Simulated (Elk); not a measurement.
LiH in Elk: the effect of functional

Crystal: LiH.

```
Li H
1.0
     0.00000    2.03675    2.03675
     2.03675    0.00000    2.03675
     2.03675    2.03675    0.00000
Li H
1 1
Direct
  0.00000 0.00000 0.00000
  0.50000 0.50000 0.50000
```

Alike in all runs:

- Program: Elk 11.2.3 (patched build)
- Task: band structure
- Potentials or basis: APW+lo
- rgkmax: 8
- k mesh: 11 × 11 × 11
- Occupations: fermi-dirac, width 0.05 eV
- Spin: no spin polarisation

```tsv
functional	gap on the mesh (eV)
PBE	?
LDA	2.85
PBEsol	2.97
TB-mBJ	5.22
```

Question: What does the run with functional PBE give?

Answer: gap on the mesh 3.20 eV.

Caveats: the mesh misses the band edges, which the band path finds closer together; this is a model potential without an energy functional, so only levels have meaning (some runs).

Timing: 4 timed runs behind this (inputs of 2 atoms) needed 8.7 to 17 s of wall time each, on 2 threads of Arm Neoverse V2. The hosts were shared with other jobs, which can slow a run.
